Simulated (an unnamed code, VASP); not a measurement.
CuO: VASP beside the unnamed code

Contents of INCAR:

```
SYSTEM = CuO
ALGO     = Normal         ! electronic algorithm
EDIFF    = 1E-6           ! SCF threshold, eV
ENCUT    = 520            ! plane-wave cutoff, eV
GGA      = PE             ! functional
ISIF     = 2              ! what is computed and relaxed
ISMEAR   = 0              ! smearing method
LASPH    = .True.         ! aspherical terms in the spheres
LCHARG   = .False.        ! write CHGCAR
LREAL    = .False.        ! projectors in reciprocal space
LWAVE    = .False.        ! write WAVECAR
NBANDS   = 16             ! bands
NELM     = 100            ! most SCF steps
PREC     = Accurate       ! precision mode
SIGMA    = 0.1            ! smearing width, eV
```

The input KPOINTS:

```
k-points
0
Gamma
  18 18 18
  0 0 0
```

The input POSCAR:

```
CuO
1.0
    0.0000000000      2.1705957768      2.1705957768
    1.9166085768      0.2539872000      1.9166085768
    2.1705957768      2.1705957768      0.0000000000
Cu O
1 1
Direct
   -0.0081833296      0.0245499888     -0.0081833296
    0.5081833296      0.4754500112      0.5081833296
```

Input for the unnamed code:

```yaml
crystal:
  lattice:
    - [0.0, 2.1705957768, 2.1705957768]
    - [1.9166085768, 0.2539872, 1.9166085768]
    - [2.1705957768, 2.1705957768, 0.0]
  atoms:
    - { symbol: Cu, position: [-0.0081833296, 0.0245499888, -0.0081833296] }
    - { symbol: O, position: [0.5081833296, 0.4754500112, 0.5081833296] }
basis:
  ecutwfc: 420
kpoints:
  mp_grid: { grid: [18, 18, 18] }
hamiltonian:
  xc: pbe
scf:
  occupations: { method: gaussian, width: 0.1 }
output:
  forces: true
  stress: true
  eigenvalues: true
```

Alike in both runs: task single point; functional PBE; k mesh 18 × 18 × 18; occupations gaussian, width 0.1 eV; no spin polarisation.

|  | VASP | unnamed code |
| --- | --- | --- |
| version | VASP 6.6.1 | unnamed code |
| potentials or method | VASP PAW PBE potentials, release 64 (Cu, O) | scalar-relativistic, plane waves, PAW |
| plane-wave cutoff (eV) | 520 | 420 |
| valence electrons in the cell | 17 | 25 |

|  | VASP | unnamed code | unnamed code less VASP |
| --- | --- | --- | --- |
| gap on the k mesh at the Fermi level (eV) | none | none | - |
| pressure (GPa) | 28.4 | 27.8 | -0.60 |
| largest component of the traceless stress (GPa) | 4.35 | 4.42 | +0.064 |
| rms of the force components (eV/Å) | 0.402 | 0.389 | -0.0131 |

Atom by atom the forces differ by 0.013 eV/Å (rms over components). A gap of «none» marks a metal or a gap that the smearing closes. The two sets of potentials don't hold the same shells in valence.

Caveats: so large a pressure means that the cell lies far from this level's equilibrium, or that cutoff or potentials fall short (VASP); an odd number of electrons without spin polarisation forces a metal; a magnetic or distorted state may lie lower; the run has no spin polarisation; semilocal functionals often make such compounds metallic where correlation or magnetic order opens a gap, which also shifts bond lengths.

Run times:

- unnamed code: 36 s of wall time on 1 thread (processor not recorded), started by `dft run input.yaml --threads 1 --pin off --max-ram 2560MiB --backend cpu --events-out ev --progress --plain --runs-dir out`.

Each run was timed once on a shared host, so it is rough. A time includes anything else that the run computed. The unnamed code was a development build. These times show the scale of the cost.
